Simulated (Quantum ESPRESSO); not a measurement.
Crystal: TaC.

```
Ta C
1.0
     0.00000    2.22300    2.22300
     2.22300    0.00000    2.22300
     2.22300    2.22300    0.00000
Ta C
1 1
Direct
  0.00000 0.00000 0.00000
  0.50000 0.50000 0.50000
```

- Program: Quantum ESPRESSO 7.5
- Task: single point
- Functional: PBE
- Potentials or basis: SSSP 1.3 efficiency PBE
- Cutoff: 748 eV
- Density cutoff: 5987 eV
- k mesh: 10 × 10 × 10
- Occupations: fermi-dirac, width 0.05 eV
- Spin: no spin polarisation

On this cell: pressure 6.6 GPa; largest force zero by symmetry; band gap on the k mesh none (metal or under the smearing width).

The same run follows on a disturbed copy (atoms moved at random, drawn with an rms of 0.05 Å):

```
Ta C
1.0
     0.00000    2.22300    2.22300
     2.22300    0.00000    2.22300
     2.22300    2.22300    0.00000
Ta C
1 1
Cartesian
  -0.0618 -0.0140 -0.0017
  2.2275 2.2259 2.2013
```

Q: What does the disturbed cell give?

A: The energy (extrapolated to zero smearing) moves by +17.0 meV/atom; pressure 7.4 GPa; largest force 0.961 eV/Å; band gap on the k mesh none (metal or under the smearing width).

Forces in eV/Å, atoms in the order of the input:
```
Ta   0.897  0.221 -0.262
C   -0.897 -0.221  0.262
```

Stress tensor (GPa, compression positive):
```
 8.93 -0.01  0.01
-0.01  6.60  0.00
 0.01  0.00  6.66
```

Timing: of two timed runs behind this (PBE single point; inputs of 2 atoms), the shorter took 17 s of wall time and the longer 99 s, on one thread of Arm Neoverse V2. Launch command of the longer: `OMP_NUM_THREADS=1 pw.x -in pw.in > pw.out`. The hosts were shared, so the times are rough.
